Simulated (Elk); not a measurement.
## Doping TiSe$_{2}$ through the nuclear charge of Se

Fractional nuclear charges stand for the mean of neighbouring elements (the virtual-crystal approximation); no such atom exists.

The cell is held:

```
cell (Å)
  3.5360 0.0000 0.0000
  -1.7680 3.0623 0.0000
  0.0000 0.0000 6.0040
atom  nuclear charge  fractional position
  1  22.00  0.0000 0.0000 0.0000
  2  34.00  0.3333 0.6667 0.2552
  3  34.00  0.6667 0.3333 0.7448
```

The cell is entry 1548816 of the Crystallography Open Database, unrelaxed.

Level of theory: DFT with PBE, scalar-relativistic, in Elk 11.2.3 (with local patches); a Γ-centred 10×10×5 k mesh, Fermi–Dirac smearing of 0.054 eV, R·Kmax = 7.5, lmax = 8, sphere radii Ti 2.29, Se 2.29 bohr, no spin polarisation. all-electron APW+lo with Dirac cores.

Elk's basis wasn't converged run by run.

Atoms 2, 3 change charge, and the electrons follow. A fractional atom takes the basis of the next heavier element. The Ti 2p3/2 level counts as depth below the Fermi level (valence top where gapped). N(EF) comes from the interpolated density of states, gaps from the mesh and a band path.

```
                              charges  gap (eV)  N(EF), interpolated DOS (states/eV/atom)  sphere electrons − Z, atom 2  interstitial electrons  Ti 2p3/2 (eV)
                        33.50 (As–Se)      0.00                                         ?                        -1.847                   5.571              ?
                        34.10 (Se–Br)      0.00                                      0.43                        -1.782                   5.496         437.64
                        34.40 (Se–Br)      0.00                                      0.83                        -1.757                   5.432         437.70
                        34.49 (Se–Br)      0.00                                      0.86                        -1.751                   5.410         437.67
host + 0.98 e on a uniform background      0.00                                      0.80                        -1.625                   5.967         437.21
```

Problem. Fill in "Ti 2p3/2 (eV)" for the row "33.50 (As–Se)".

Solution. 436.66.

Problem. What belongs in the row "33.50 (As–Se)", column "N(EF), interpolated DOS (states/eV/atom)"?

Solution. 0.60.

Problem. One more run of the series gave gap (eV) = 0.00, N(EF), interpolated DOS (states/eV/atom) = 0.25, sphere electrons − Z, atom 2 = -1.793, interstitial electrons = 5.514, Ti 2p3/2 (eV) = 437.48. Which charges did it have?

Solution. 34.00 (Se). This is the case that was computed; others weren't tested.

Problem. Test the rigid-band picture on the row 34.10 (Se–Br).

Solution. It adds 0.20 electrons a cell. With a mean N(EF) of 1.02 states/eV a cell, rigid bands would move the Fermi level by +0.20 eV. The Ti 2p3/2 level deepens by +0.16 eV. The two needn't agree, since the added charge also shifts the potential at the watched atom.

Timing: 6 timed runs behind this (inputs of 3 atoms) took 59 to 63 s of wall time each (median 62 s), on one thread of Arm Neoverse V1. Launch command: `OMP_NUM_THREADS=1 elk`. The machines were shared with other jobs, which can slow a run.
